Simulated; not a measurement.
An input for PH6NO4

```yaml
crystal:
  lattice:
    - [-3.86836, 3.86836, 3.517741]
    - [3.86836, -3.86836, 3.517741]
    - [3.86836, 3.86836, -3.517741]
  atoms:
    - { symbol: H, position: [0.324997, 0.732572, 0.381672] }
    - { symbol: H, position: [0.3991, 0.517428, 0.092425] }
    - { symbol: H, position: [0.3509, 0.943325, 0.618328] }
    - { symbol: H, position: [0.425003, 0.306675, 0.907575] }
    - { symbol: H, position: [0.056675, 0.675003, 0.407575] }
    - { symbol: H, position: [0.482572, 0.574997, 0.881672] }
    - { symbol: H, position: [0.267428, 0.6491, 0.592425] }
    - { symbol: H, position: [0.693325, 0.6009, 0.118328] }
    - { symbol: H, position: [0.375, 0.991002, 0.116002] }
    - { symbol: H, position: [0.875, 0.258998, 0.883998] }
    - { symbol: H, position: [0.741002, 0.625, 0.616002] }
    - { symbol: H, position: [0.008998, 0.125, 0.383998] }
    - { symbol: P, position: [0.75, 0.25, 0.5] }
    - { symbol: P, position: [0.0, 0.0, 0.0] }
    - { symbol: "N", position: [0.25, 0.75, 0.5] }
    - { symbol: "N", position: [0.5, 0.5, 0.0] }
    - { symbol: O, position: [0.53012, 0.985987, 0.269342] }
    - { symbol: O, position: [0.033355, 0.264013, 0.044133] }
    - { symbol: O, position: [0.716645, 0.260778, 0.730658] }
    - { symbol: O, position: [0.21988, 0.989222, 0.955867] }
    - { symbol: O, position: [0.739222, 0.46988, 0.455867] }
    - { symbol: O, position: [0.735987, 0.78012, 0.769342] }
    - { symbol: O, position: [0.014013, 0.283355, 0.544133] }
    - { symbol: O, position: [0.010778, 0.966645, 0.230658] }
kpoints:
  mp_grid: { grid: [4, 4, 4] }
scf:
  occupations: { method: fermi_dirac, width: 0.02 }
  max_iter: 75
hamiltonian:
  xc: b3-lyp
  pseudopotentials: { kind: paw }
output:
  forces: true
  stress: true
  populations: true
  efg:
    quadrupole_moments_barn: { H: 0.00285783, "N": 0.02044, O: -0.02558 }
    contact_densities: true
```

```sh
dft run input.yaml --threads 1 --pin off --max-ram 2560MiB --backend cpu --events-out ev --progress --plain --runs-dir out
```

**Question.** What happens when this input is run?

**Answer.** The program refused the input. The input holds an unknown functional. The program says:

```
Error: YAML parse error: error: line 37 column 7: hamiltonian.xc: unknown variant `b3-lyp`, expected one of `lda`, `lda-pw`, `pw92`, `pbe`, `pbesol`, `rpbe`, `revpbe`, `blyp`, `pbe0`, `revpbe0`, `b3lyp`, `b3lyp5`, `hse06`, `wpbeh`, `hiss`, `lc_wpbe`, `cam_b3lyp`, `hf`, `r2scan`, `r2scanh`, `r2scan0`, `r2scan50`
  --> <input>:37:7
   |
35 |   max_iter: 75
36 | hamiltonian:
37 |   xc: b3-lyp
   |       ^ hamiltonian.xc: unknown variant `b3-lyp`, expected one of `lda`, `lda-pw`, `pw92`, `pbe`, `pbesol`, `rpbe`, `revpbe`, `blyp`, `pbe0`, `revpbe0`, `b3lyp`, `b3lyp5`, `hse06`, `wpbeh`, `hiss`, `lc_wpbe`, `cam_b3lyp`, `hf`, `r2scan`, `r2scanh`, `r2scan0`, `r2scan50`
38 |   pseudopotentials: { kind: paw }
39 | output:
   |
```

Against a sound input the change was `hamiltonian.xc`: pbe → b3-lyp; `scf.max_iter`: not typed → 75.

With the sound settings the run converges and gives V_zz (10²¹ V/m²) H1 3.14 (η 0.03), H9 0.49 (η 0.06), P 0.44 (η 0.00), N 0.065 (η 0.00), O 9.57 (η 0.58); a site carries the number of its first atom in the input. The lattice is static: at room temperature ammonium may turn and average the couplings of its hydrogen.
